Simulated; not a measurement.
Input of a run:

File input.yaml:

```yaml
crystal:
  lattice:
    - [4.9589, 0.0, 0.0]
    - [0.0, 4.9589, 0.0]
    - [0.0, 0.0, 4.8396]
  atoms:
    - { symbol: Bi, position: [0.5, 0.0, 0.6082] }
    - { symbol: Bi, position: [0.0, 0.5, 0.3918] }
    - { symbol: In, position: [0.5, 0.5, 0.0] }
    - { symbol: In, position: [0.0, 0.0, 0.0] }
hamiltonian:
  xc: pbesol
  pseudopotentials: { kind: paw }
kpoints:
  mp_grid: { grid: [6, 6, 6] }
scf:
  occupations: { method: fermi_dirac, width: 0.05 }
output:
  forces: true
  stress: true
  eigenvalues: true
```

Potentials or basis: built-in PAW.

The run is started by

```sh
$ dft run input.yaml --threads 2 --pin off --max-ram 5632MiB --backend cpu --events-out ev --progress --plain --runs-dir out
```

Estimate the band gap on the k mesh.

none (metal or under the smearing width).

Predict the pressure.

-0.8 GPa.

Predict the largest force.

0.024 eV/Å.

Forces on the atoms (eV/Å):
```
Bi   0.000  0.000 -0.024
Bi   0.000  0.000  0.024
In   0.000  0.000  0.000
In   0.000  0.000  0.000
```

Caveat: spin-orbit coupling is left out, which moves the levels of the heavy elements; the PAW data sets come from PBE, with cores solved anew for the run's functional, which leaves a small shift of forces and pressure.

Cost: the PBEsol single point behind this (4 atoms in its input) took 3 s on 2 threads of Intel Xeon 6975P-C (Granite Rapids), with a peak memory of 0.51 GiB. The host was shared, and the program was a development build.
